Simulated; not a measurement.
## Trial inputs on Ca₂AsI

The reference input for the program (plane-wave DFT with PAW):

```yaml
crystal:
  lattice:
    - [2.1984991988, 1.2693041043, 7.43]
    - [-2.1984991988, 1.2693041043, 7.43]
    - [0.0, -2.5386082085, 7.43]
  atoms:
    - { symbol: Ca, position: [0.2313, 0.2313, 0.2313] }
    - { symbol: Ca, position: [0.7687, 0.7687, 0.7687] }
    - { symbol: As, position: [0.5, 0.5, 0.5] }
    - { symbol: I, position: [0.0, 0.0, 0.0] }
basis:
  ecutwfc: 420
kpoints:
  mp_grid: { grid: [6, 6, 6] }
hamiltonian:
  xc: pbe
scf:
  occupations: { method: gaussian, width: 0.1 }
output:
  forces: true
  stress: true
  eigenvalues: true
```

Command:

```bash
dft run input.yaml --threads 1 --pin off --max-ram 1331MiB --backend cpu --events-out ev --progress --plain --runs-dir out
```

The run converges in 7 SCF iterations on 32 irreducible k-points: pressure 0.30 GPa, largest force 0.008 eV/Å, gap on the sampled k-points 1.55 eV.

The inputs are trials, many of them unsound on purpose. Their numbers show the effect of the settings and aren't properties of the material. Each trial's input is given as a difference from the reference's; energies are extrapolated to zero smearing where there is one, and pressure is positive in compression.

Trial 1:

```diff
 basis:
+  ecutrho_ratio: 3
 kpoints:
-  mp_grid: { grid: [6, 6, 6] }
+  mp_grid: { grid: [3, 3, 3] }
 scf:
+  mixing: { beta: 0.3, ndim: 4, preconditioner: kerker_dos }
+  max_iter: 30
+  convergence: { dr2_threshold: "1e-5 eV" }
```

The run converges in 6 SCF iterations on 6 irreducible k-points: energy 19.0 meV per atom above the reference, pressure 0.45 GPa, largest force 0.052 eV/Å, gap on the sampled k-points 1.81 eV. It warns that the density cutoff lies under the recommended one; that the SCF threshold is loose for the forces; that the SCF threshold is loose for the stress.

Trial 2:

```diff
 basis:
-  ecutwfc: 420
+  ecutwfc: 160
 kpoints:
-  mp_grid: { grid: [6, 6, 6] }
+  mp_grid: { grid: [3, 3, 3] }
```

The run converges in 8 SCF iterations on 6 irreducible k-points: energy 19.42 eV per atom above the reference, pressure 3.73 GPa (unreliable at so low a cutoff), largest force 0.578 eV/Å (unreliable too), gap on the sampled k-points 1.55 eV. It warns that the cutoff lies under the recommended one, 420 eV for these potentials.

Trial 3:

```diff
 kpoints:
-  mp_grid: { grid: [6, 6, 6] }
+  mp_grid: { grid: [2, 7, 1] }
+relax:
+  adjacent_minimum: "off"
+  f_tol: 0.03
+  max_steps: 30
```

The relaxation ends after 4 steps and 22 SCF iterations, 0.36 meV per atom in free energy under its start, at 31.10 Å³/atom: energy 57.1 meV per atom above the reference, pressure 0.70 GPa, largest force 0.003 eV/Å, gap on the sampled k-points 1.70 eV. It warns that the SCF threshold is loose for the stress; that the mesh lowers the symmetry.

Trial 4:

```diff
 basis:
-  ecutwfc: 420
+  ecutwfc: "11 Ha"
 scf:
+  max_iter: 80
+  convergence: { dr2_threshold: "1e-5 eV" }
```

The run converges in 6 SCF iterations on 32 irreducible k-points: energy 42.6 meV per atom above the reference, pressure 0.29 GPa, largest force 0.013 eV/Å, gap on the sampled k-points 1.55 eV. It warns that the cutoff lies under the recommended one, 420 eV for these potentials; that the SCF threshold is loose for the forces; that the SCF threshold is loose for the stress.

Trial 5:

```diff
 hamiltonian:
+  dispersion: d3bj
```

The run converges in 7 SCF iterations on 32 irreducible k-points: pressure -1.47 GPa, largest force 0.004 eV/Å, gap on the sampled k-points 1.55 eV.

Trial 6:

```diff
 basis:
+  ecutrho_ratio: 6
```

The run converges in 7 SCF iterations on 32 irreducible k-points: the reference's energy to 0.01 meV per atom, pressure 0.30 GPa, largest force 0.008 eV/Å, gap on the sampled k-points 1.55 eV.

Wall times with 4 atoms in the input: PBE single point (5 runs), 2.1 to 15 s each; PBE+D3(BJ) single point, 14 s; PBE relaxation, 19 s. They ran on one thread (processor not recorded). Each time covers all that its run computed. The program was a development build.
